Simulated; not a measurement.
Geometry optimisation: input, command and trajectory.

```yaml
crystal:
  lattice:
    - [0.0, -8.871071045, 0.0]
    - [8.871071045, 0.0, 0.0]
    - [-4.4355355225, 4.4355355225, 6.7077189198]
  atoms:
    - { symbol: B, position: [0.6332511457, 0.3839723189, 0.2521572936] }
    - { symbol: B, position: [0.624976423, 0.8760965172, 0.2452892263] }
    - { symbol: B, position: [0.6318150252, 0.3667488543, 0.7478427064] }
    - { symbol: B, position: [0.1189061479, 0.3681849748, 0.2521572936] }
    - { symbol: B, position: [0.6160276811, 0.8810938521, 0.7478427064] }
    - { symbol: B, position: [0.1203128032, 0.869192709, 0.2452892263] }
    - { symbol: B, position: [0.130807291, 0.375023577, 0.7547107737] }
    - { symbol: B, position: [0.1239034828, 0.8796871968, 0.7547107737] }
    - { symbol: Ni, position: [0.5, 0.5, 0.5], spin: 2.0 }
    - { symbol: P, position: [0.4964723509, -0.0035276491, 0.4929447018] }
    - { symbol: P, position: [0.5057798002, 0.4994138966, -0.0054620639] }
    - { symbol: P, position: [0.0035276491, 0.5035276491, 0.5070552982] }
    - { symbol: P, position: [0.5005861034, 0.0112418641, 0.0054620639] }
    - { symbol: P, position: [0.0, 0.0, 0.5] }
    - { symbol: P, position: [0.0048759605, 0.4942201998, 0.0054620639] }
    - { symbol: P, position: [-0.0112418641, -0.0048759605, -0.0054620639] }
    - { symbol: O, position: [0.5002105648, 0.2051781411, 0.134234771] }
    - { symbol: O, position: [0.4995410469, 0.6918331204, 0.1167126906] }
    - { symbol: O, position: [0.4964048743, 0.1894022296, 0.623399045] }
    - { symbol: O, position: [0.983202464, 0.1873480617, 0.122419997] }
    - { symbol: O, position: [0.475547695, 0.7114754265, 0.6298126795] }
    - { symbol: O, position: [0.9964656871, 0.6859245573, 0.1282743427] }
    - { symbol: O, position: [1.0007151418, 0.1939484444, 0.6283428984] }
    - { symbol: O, position: [1.0009195531, 0.6958220467, 0.6342652185] }
    - { symbol: O, position: [0.0576502146, 0.0035343129, 0.8717256573] }
    - { symbol: O, position: [0.0751204298, 0.5004589531, 0.8832873094] }
    - { symbol: O, position: [0.065605546, -0.0007151418, 0.3716571016] }
    - { symbol: O, position: [0.5649280648, 0.016797536, 0.877580003] }
    - { symbol: O, position: [0.0660031846, 0.5035951257, 0.376600955] }
    - { symbol: O, position: [0.5709433701, 0.4997894352, 0.865765229] }
    - { symbol: O, position: [0.5615568282, -0.0009195531, 0.3657347815] }
    - { symbol: O, position: [0.581662747, 0.524452305, 0.3701873205] }
    - { symbol: O, position: [0.6542649845, 0.418337253, 0.6298126795] }
    - { symbol: O, position: [0.6269941707, 0.9339968154, 0.623399045] }
    - { symbol: O, position: [0.639217533, 0.4350719352, 0.122419997] }
    - { symbol: O, position: [0.1333456655, 0.4384431718, 0.6342652185] }
    - { symbol: O, position: [0.6318086556, 0.9423497854, 0.1282743427] }
    - { symbol: O, position: [0.1276277567, 0.934394454, 0.6283428984] }
    - { symbol: O, position: [0.1340242062, 0.4290566299, 0.134234771] }
    - { symbol: O, position: [0.1171716438, 0.9248795702, 0.1167126906] }
    - { symbol: O, position: [0.8105977704, 0.3730058293, 0.376600955] }
    - { symbol: O, position: [0.8060515556, 0.8723722433, 0.3716571016] }
    - { symbol: O, position: [0.8126519383, 0.360782467, 0.877580003] }
    - { symbol: O, position: [0.2885245735, 0.3457350155, 0.3701873205] }
    - { symbol: O, position: [0.7948218589, 0.8659757938, 0.865765229] }
    - { symbol: O, position: [0.3041779533, 0.8666543345, 0.3657347815] }
    - { symbol: O, position: [0.3140754427, 0.3681913444, 0.8717256573] }
    - { symbol: O, position: [0.3081668796, 0.8828283562, 0.8832873094] }
  host:
    lattice:
      - [-2.2177677612, 2.2177677612, 3.3538594599]
      - [2.2177677612, -2.2177677612, 3.3538594599]
      - [2.2177677612, 2.2177677612, -3.3538594599]
    atoms:
      - { symbol: B, position: [0.25, 0.75, 0.5] }
      - { symbol: P, position: [0.0, 0.0, 0.0] }
      - { symbol: O, position: [0.2595349749, 0.3858044938, 0.3914433855] }
      - { symbol: O, position: [0.6141955062, 0.0056388917, 0.8737304811] }
      - { symbol: O, position: [0.9943611083, 0.8680915894, 0.6085566145] }
      - { symbol: O, position: [0.1319084106, 0.7404650251, 0.1262695189] }
total_charge: 1
basis:
  ecutwfc: 420
  xc_grid: 2
kpoints:
  mp_grid: { grid: [2, 2, 2], shift: [0.0, 0.0, 0.0] }
hamiltonian:
  xc: pbe
scf:
  occupations: { method: gaussian, width: 0.01 }
output:
  forces: true
  stress: false
  eigenvalues: true
  populations: true
  charged_corrections:
    defect_position: [0.5, 0.5, 0.5]
    epsilon: [[4.8402, 0.0, 0.0], [0.0, 4.8402, 0.0], [0.0, 0.0, 5.291]]
  write_density: true
  write_potential: true
  elf: true
  volumetric_format: npy
magnetization:
  spin_polarized: true
relax:
  adjacent_minimum: "off"
  f_tol: 0.025
  max_steps: 45
```

```bash
dft run input.yaml --threads 4 --pin off --max-ram 6144MiB --backend cpu --events-out ev --progress --plain --runs-dir out
```

Method: DFT PBE, scalar-relativistic, plane waves, PAW.

The cell holds a point defect: Ni on a P site (a), charge +1.

Of 7 frames 4 are shown, positions in Å and forces in eV/Å; the SCF threshold varies from step to step.

```xyz
48
Lattice="0.0000 -8.8711 0.0000 8.8711 0.0000 0.0000 -4.4355 4.4355 6.7077" Properties=species:S:1:pos:R:3:forces:R:3 pbc="T T T" step=1 free_energy_over_end_meV_per_atom=6.44
B     2.2878   -4.4992    1.6914   -0.6672   -0.4415   -0.7024
B     6.6839   -4.4562    1.6453   -0.0204   -0.1833    0.1525
B    -0.0636   -2.2878    5.0163   -0.4415    0.6672    0.7024
B     2.1477    0.0636    1.6914    0.6672    0.4415   -0.7024
B     4.4992   -2.1477    5.0163    0.4415   -0.6672    0.7024
B     6.6227    0.0207    1.6453    0.0204    0.1833    0.1525
B    -0.0207    2.1871    5.0624   -0.1833    0.0204   -0.1525
B     4.4562    2.2484    5.0624    0.1833   -0.0204   -0.1525
Ni    2.2178   -2.2178    3.3539    0.0000    0.0000    0.0000
P    -2.2178   -2.2178    3.3065    0.0000    0.0000   -0.6975
P     4.4546   -4.5110   -0.0366    0.4978    0.5695   -0.3611
P     2.2178    2.2178    3.4012    0.0000    0.0000    0.6975
P     0.0755   -4.4165    0.0366   -0.5695    0.4978    0.3611
P    -2.2178    2.2178    3.3539    0.0000    0.0000    0.0000
P     4.3600   -0.0190    0.0366    0.5695   -0.4978    0.3611
P    -0.0190    0.0755   -0.0366   -0.4978   -0.5695   -0.3611
O     1.2247   -3.8420    0.9004    0.2896   -0.0304    0.1463
O     5.6196   -3.9138    0.7829   -0.1590   -0.0681   -0.0283
O    -1.0849   -1.6385    4.1816    0.3735   -0.0945    0.1792
O     1.1190   -8.1791    0.8212    0.1619   -0.0348    0.5492
O     3.5180   -1.4251    4.2246   -0.8634   -0.2300   -0.4388
O     5.5159   -8.2708    0.8604   -0.1665    0.0152   -0.1607
O    -1.0665   -6.0904    4.2147    0.1137    0.0139    0.0830
O     3.3594   -6.0659    4.2545   -0.1324    0.0113   -0.1385
O    -3.8352    3.3552    5.8473    0.0152    0.1665    0.1607
O     0.5218    3.2515    5.9248   -0.0681    0.1590    0.0283
O    -1.6548    1.0665    2.4930    0.0139   -0.1137   -0.0830
O    -3.7435   -1.1190    5.8866   -0.0348   -0.1619   -0.5492
O     2.7970    1.0849    2.5261   -0.0945   -0.3735   -0.1792
O     0.5935   -1.2247    5.8073   -0.0304   -0.2896   -0.1463
O    -1.6304   -3.3594    2.4532    0.0113    0.1324    0.1385
O     3.0105   -3.5180    2.4831   -0.2300    0.8634    0.4388
O     0.9175   -3.0105    4.2246    0.8634    0.2300   -0.4388
O     5.5204   -2.7970    4.1816   -0.3735    0.0945    0.1792
O     3.3166   -5.1275    0.8212   -0.1619    0.0348    0.5492
O     1.0762    1.6304    4.2545    0.1324   -0.0113   -0.1385
O     7.7907   -5.0359    0.8604    0.1665   -0.0152   -0.1607
O     5.5020    1.6548    4.2147   -0.1137   -0.0139    0.0830
O     3.2108   -0.5935    0.9004   -0.2896    0.0304    0.1463
O     7.6870   -0.5218    0.7829    0.1590    0.0681   -0.0283
O     1.6385   -5.5204    2.5261    0.0945    0.3735   -0.1792
O     6.0904   -5.5020    2.4930   -0.0139    0.1137   -0.0830
O    -0.6920   -3.3166    5.8866    0.0348    0.1619   -0.5492
O     1.4251   -0.9175    2.4831    0.2300   -0.8634    0.4388
O     3.8420   -3.2108    5.8073    0.0304    0.2896   -0.1463
O     6.0659   -1.0762    2.4532   -0.0113   -0.1324    0.1385
O    -0.6003    1.0804    5.8473   -0.0152   -0.1665    0.1607
O     3.9138    1.1841    5.9248    0.0681   -0.1590    0.0283
48
Lattice="0.0000 -8.8711 0.0000 8.8711 0.0000 0.0000 -4.4355 4.4355 6.7077" Properties=species:S:1:pos:R:3:forces:R:3 pbc="T T T" step=3 free_energy_over_end_meV_per_atom=0.43
B     2.2255   -4.4899    1.6380    0.0835    0.0070    0.0819
B     6.6730   -4.4477    1.6778   -0.0223    0.0835   -0.0675
B    -0.0544   -2.2255    5.0697    0.0070   -0.0835   -0.0819
B     2.2101    0.0544    1.6380   -0.0835   -0.0070    0.0819
B     4.4899   -2.2101    5.0697   -0.0070    0.0835   -0.0819
B     6.6336    0.0122    1.6778    0.0223   -0.0835   -0.0675
B    -0.0122    2.1981    5.0299    0.0835    0.0223    0.0675
B     4.4477    2.2374    5.0299   -0.0835   -0.0223    0.0675
Ni    2.2178   -2.2178    3.3539    0.0000    0.0000    0.0000
P    -2.2178   -2.2178    3.3456    0.0000    0.0000    0.0258
P     4.4624   -4.4526   -0.0175    0.0117   -0.0642   -0.0104
P     2.2178    2.2178    3.3621    0.0000    0.0000   -0.0258
P     0.0171   -4.4087    0.0175    0.0642    0.0117    0.0104
P    -2.2178    2.2178    3.3539    0.0000    0.0000    0.0000
P     4.4185   -0.0268    0.0175   -0.0642   -0.0117    0.0104
P    -0.0268    0.0171   -0.0175   -0.0117    0.0642   -0.0104
O     1.1934   -3.8406    0.8568   -0.1830    0.0262   -0.1616
O     5.6106   -3.8648    0.8166    0.1579   -0.0559    0.1707
O    -1.0757   -1.6302    4.2213   -0.0882    0.0370   -0.1673
O     1.1167   -8.2363    0.8533   -0.2011    0.0103   -0.0820
O     3.4532   -1.4860    4.2642    0.1545    0.0768    0.1337
O     5.5463   -8.2747    0.8604    0.0660   -0.0649    0.0927
O    -1.0653   -6.0792    4.2091   -0.0066    0.0284   -0.0079
O     3.3601   -6.0611    4.2077    0.1116   -0.0199    0.0650
O    -3.8392    3.3248    5.8473   -0.0649   -0.0660   -0.0927
O     0.5707    3.2605    5.8911   -0.0559   -0.1579   -0.1707
O    -1.6437    1.0653    2.4986    0.0284    0.0066    0.0079
O    -3.8007   -1.1167    5.8544    0.0103    0.2011    0.0820
O     2.8053    1.0757    2.4864    0.0370    0.0882    0.1673
O     0.5949   -1.1934    5.8509    0.0262    0.1830    0.1616
O    -1.6256   -3.3601    2.5000   -0.0199   -0.1116   -0.0650
O     2.9495   -3.4532    2.4435    0.0768   -0.1545   -0.1337
O     0.9823   -2.9495    4.2642   -0.1545   -0.0768    0.1337
O     5.5112   -2.8053    4.2213    0.0882   -0.0370   -0.1673
O     3.3188   -5.0704    0.8533    0.2011   -0.0103   -0.0820
O     1.0754    1.6256    4.2077   -0.1116    0.0199    0.0650
O     7.7603   -5.0319    0.8604   -0.0660    0.0649    0.0927
O     5.5009    1.6437    4.2091    0.0066   -0.0284   -0.0079
O     3.2422   -0.5949    0.8568    0.1830   -0.0262   -0.1616
O     7.6960   -0.5707    0.8166   -0.1579    0.0559    0.1707
O     1.6302   -5.5112    2.4864   -0.0370   -0.0882    0.1673
O     6.0792   -5.5009    2.4986   -0.0284   -0.0066    0.0079
O    -0.6348   -3.3188    5.8544   -0.0103   -0.2011    0.0820
O     1.4860   -0.9823    2.4435   -0.0768    0.1545   -0.1337
O     3.8406   -3.2422    5.8509   -0.0262   -0.1830    0.1616
O     6.0611   -1.0754    2.5000    0.0199    0.1116   -0.0650
O    -0.5963    1.1107    5.8473    0.0649    0.0660   -0.0927
O     3.8648    1.1750    5.8911    0.0559    0.1579   -0.1707
48
Lattice="0.0000 -8.8711 0.0000 8.8711 0.0000 0.0000 -4.4355 4.4355 6.7077" Properties=species:S:1:pos:R:3:forces:R:3 pbc="T T T" step=5 free_energy_over_end_meV_per_atom=0.17
B     2.2309   -4.4934    1.6410   -0.1314   -0.0584    0.0621
B     6.6739   -4.4435    1.6765    0.0315    0.0268    0.0189
B    -0.0578   -2.2309    5.0667   -0.0584    0.1314   -0.0621
B     2.2046    0.0578    1.6410    0.1314    0.0584    0.0621
B     4.4934   -2.2046    5.0667    0.0584   -0.1314   -0.0621
B     6.6327    0.0080    1.6765   -0.0315   -0.0268    0.0189
B    -0.0080    2.1971    5.0312    0.0268   -0.0315   -0.0189
B     4.4435    2.2384    5.0312   -0.0268    0.0315   -0.0189
Ni    2.2178   -2.2178    3.3539    0.0000    0.0000    0.0000
P    -2.2178   -2.2178    3.3377    0.0000    0.0000   -0.0030
P     4.4662   -4.4499   -0.0065    0.0616    0.0505   -0.0253
P     2.2178    2.2178    3.3700    0.0000    0.0000    0.0030
P     0.0144   -4.4049    0.0065   -0.0505    0.0616    0.0253
P    -2.2178    2.2178    3.3539    0.0000    0.0000    0.0000
P     4.4211   -0.0306    0.0065    0.0505   -0.0616    0.0253
P    -0.0306    0.0144   -0.0065   -0.0616   -0.0505   -0.0253
O     1.1943   -3.8537    0.8418    0.0350    0.0876    0.0316
O     5.6117   -3.8584    0.8328    0.0084   -0.0512   -0.0262
O    -1.0737   -1.6246    4.2061    0.0332   -0.0434    0.0328
O     1.1011   -8.2311    0.8713    0.0233   -0.0037   -0.0231
O     3.4528   -1.4860    4.2789   -0.0314    0.0231   -0.0411
O     5.5511   -8.2846    0.8499   -0.0268    0.0294    0.0150
O    -1.0644   -6.0843    4.2103   -0.0176    0.0253   -0.0123
O     3.3626   -6.0532    4.2091    0.0152   -0.0212    0.0340
O    -3.8490    3.3200    5.8578    0.0294    0.0268   -0.0150
O     0.5772    3.2594    5.8749   -0.0512   -0.0084    0.0262
O    -1.6488    1.0644    2.4974    0.0253    0.0176    0.0123
O    -3.7956   -1.1011    5.8364   -0.0037   -0.0233    0.0231
O     2.8110    1.0737    2.5016   -0.0434   -0.0332   -0.0328
O     0.5819   -1.1943    5.8659    0.0876   -0.0350   -0.0316
O    -1.6177   -3.3626    2.4986   -0.0212   -0.0152   -0.0340
O     2.9495   -3.4528    2.4288    0.0231    0.0314    0.0411
O     0.9827   -2.9495    4.2789    0.0314   -0.0231   -0.0411
O     5.5092   -2.8110    4.2061   -0.0332    0.0434    0.0328
O     3.3344   -5.0755    0.8713   -0.0233    0.0037   -0.0231
O     1.0730    1.6177    4.2091   -0.0152    0.0212    0.0340
O     7.7555   -5.0220    0.8499    0.0268   -0.0294    0.0150
O     5.5000    1.6488    4.2103    0.0176   -0.0253   -0.0123
O     3.2412   -0.5819    0.8418   -0.0350   -0.0876    0.0316
O     7.6949   -0.5772    0.8328   -0.0084    0.0512   -0.0262
O     1.6246   -5.5092    2.5016    0.0434    0.0332   -0.0328
O     6.0843   -5.5000    2.4974   -0.0253   -0.0176    0.0123
O    -0.6400   -3.3344    5.8364    0.0037    0.0233    0.0231
O     1.4860   -0.9827    2.4288   -0.0231   -0.0314    0.0411
O     3.8537   -3.2412    5.8659   -0.0876    0.0350   -0.0316
O     6.0532   -1.0730    2.4986    0.0212    0.0152   -0.0340
O    -0.5865    1.1155    5.8578   -0.0294   -0.0268   -0.0150
O     3.8584    1.1762    5.8749    0.0512    0.0084    0.0262
48
Lattice="0.0000 -8.8711 0.0000 8.8711 0.0000 0.0000 -4.4355 4.4355 6.7077" Properties=species:S:1:pos:R:3:forces:R:3 pbc="T T T" step=7 free_energy_over_end_meV_per_atom=0.00
B     2.2338   -4.4901    1.6413    0.0103    0.0041   -0.0002
B     6.6762   -4.4452    1.6780    0.0092   -0.0030    0.0073
B    -0.0546   -2.2338    5.0664    0.0041   -0.0103    0.0002
B     2.2018    0.0546    1.6413   -0.0103   -0.0041   -0.0002
B     4.4901   -2.2018    5.0664   -0.0041    0.0103    0.0002
B     6.6304    0.0097    1.6780   -0.0092    0.0030    0.0073
B    -0.0097    2.1949    5.0297   -0.0030   -0.0092   -0.0073
B     4.4452    2.2407    5.0297    0.0030    0.0092   -0.0073
Ni    2.2178   -2.2178    3.3539    0.0000    0.0000    0.0000
P    -2.2178   -2.2178    3.3420    0.0000    0.0000   -0.0123
P     4.4732   -4.4560   -0.0151   -0.0047    0.0191   -0.0025
P     2.2178    2.2178    3.3657    0.0000    0.0000    0.0123
P     0.0205   -4.3979    0.0151   -0.0191   -0.0047    0.0025
P    -2.2178    2.2178    3.3539    0.0000    0.0000    0.0000
P     4.4150   -0.0377    0.0151    0.0191    0.0047    0.0025
P    -0.0377    0.0205   -0.0151    0.0047   -0.0191   -0.0025
O     1.2017   -3.8383    0.8469    0.0017   -0.0019    0.0066
O     5.6202   -3.8660    0.8216    0.0046   -0.0017    0.0007
O    -1.0714   -1.6310    4.2113   -0.0024   -0.0004    0.0029
O     1.1002   -8.2340    0.8620   -0.0034    0.0068    0.0036
O     3.4528   -1.4779    4.2725   -0.0015   -0.0029   -0.0040
O     5.5383   -8.2862    0.8644    0.0005    0.0010   -0.0029
O    -1.0666   -6.0803    4.2113    0.0054    0.0031   -0.0032
O     3.3632   -6.0599    4.2068   -0.0046   -0.0019   -0.0048
O    -3.8507    3.3328    5.8433    0.0010   -0.0005    0.0029
O     0.5695    3.2509    5.8861   -0.0017   -0.0046   -0.0007
O    -1.6448    1.0666    2.4964    0.0031   -0.0054    0.0032
O    -3.7985   -1.1002    5.8457    0.0068    0.0034   -0.0036
O     2.8045    1.0714    2.4965   -0.0004    0.0024   -0.0029
O     0.5972   -1.2017    5.8608   -0.0019   -0.0017   -0.0066
O    -1.6244   -3.3632    2.5009   -0.0019    0.0046    0.0048
O     2.9577   -3.4528    2.4352   -0.0029    0.0015    0.0040
O     0.9827   -2.9577    4.2725    0.0015    0.0029   -0.0040
O     5.5069   -2.8045    4.2113    0.0024    0.0004    0.0029
O     3.3353   -5.0726    0.8620    0.0034   -0.0068    0.0036
O     1.0724    1.6244    4.2068    0.0046    0.0019   -0.0048
O     7.7683   -5.0204    0.8644   -0.0005   -0.0010   -0.0029
O     5.5021    1.6448    4.2113   -0.0054   -0.0031   -0.0032
O     3.2339   -0.5972    0.8469   -0.0017    0.0019    0.0066
O     7.6864   -0.5695    0.8216   -0.0046    0.0017    0.0007
O     1.6310   -5.5069    2.4965    0.0004   -0.0024   -0.0029
O     6.0803   -5.5021    2.4964   -0.0031    0.0054    0.0032
O    -0.6371   -3.3353    5.8457   -0.0068   -0.0034   -0.0036
O     1.4779   -0.9827    2.4352    0.0029   -0.0015    0.0040
O     3.8383   -3.2339    5.8608    0.0019    0.0017   -0.0066
O     6.0599   -1.0724    2.5009    0.0019   -0.0046    0.0048
O    -0.5848    1.1027    5.8433   -0.0010    0.0005    0.0029
O     3.8660    1.1846    5.8861    0.0017    0.0046   -0.0007
```

Time: 4.4 min on 4 threads of Arm Neoverse V1, with other jobs on the host, peak memory 2.4 GiB.